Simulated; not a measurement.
The system is TiAu.

```
Au Ti
1.0
     4.61507    0.00000    0.00000
     0.00000    2.95519    0.00000
     0.00000    0.00000    4.94751
Au Ti
2 2
Direct
  0.75000 0.50000 0.67589
  0.25000 0.50000 0.32411
  0.75000 0.00000 0.17981
  0.25000 0.00000 0.82019
```

The cell is a database's computed one.

Program: an electronic-structure code. Alike in all runs: task band structure; potentials or basis built-in PAW; cell as given; smearing fermi-dirac 0.05 eV.

**Question.** Order these runs on this cell by their pressure, lowest first.
A. level BLYP; spin off; k mesh 6 × 9 × 6; cutoff (eV) 420
B. level revPBE; spin off; k mesh 6 × 9 × 6; cutoff (eV) 420
C. level r2SCAN; spin SOC, no magnetisation; k mesh 5 × 7 × 5; cutoff (eV) 500

**Answer.** C (-3.3 GPa), B (3.2 GPa), A (7.7 GPa).

Caveats: the PAW data sets come from PBE, with cores solved anew for the run's functional, which leaves a small shift of forces and pressure.

Runs at the PBE level aren't shown here.

Wall time of the runs with 4 atoms in the input: BLYP band structure, 3.7 s; revPBE band structure, 4.5 s; r2SCAN band structure with spin-orbit coupling, 61 s. They ran on 2 threads of AMD EPYC 9R45 (Zen 5). This isn't a like-for-like benchmark. The hosts were shared, and the program was a development build.
